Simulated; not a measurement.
Crystal: LuAs.

```
Lu As
1.0
     0.00000    2.83819    2.83819
     2.83819    0.00000    2.83819
     2.83819    2.83819    0.00000
Lu As
1 1
Direct
  0.50000 0.50000 0.50000
  0.00000 0.00000 0.00000
```

The cell is a database's computed one.

Base run:

* Program: an electronic-structure code
* Functional: r2SCAN
* Potentials or basis: all-electron LAPW, scalar-relativistic
* Cutoff: 244 eV (chosen from the basis error)
* Basis error allowed: 0.001 eV/atom
* k mesh: 8 × 8 × 8
* Occupations: fermi-dirac, width 0.05 eV
* Spin: no spin polarisation

Its results: pressure 0.0 GPa.

Problem. The run is repeated on the same cell with these changes: functional from r2SCAN to PBEsol. What comes out?

Solution. Pressure -2.8 GPa.

Timing: of two timed runs behind this, the shorter needed 16 s of wall time and the longer 22 s, on one thread of AMD EPYC 7R43 (Zen 3) or Arm Neoverse V2. Shared hosts; development build.
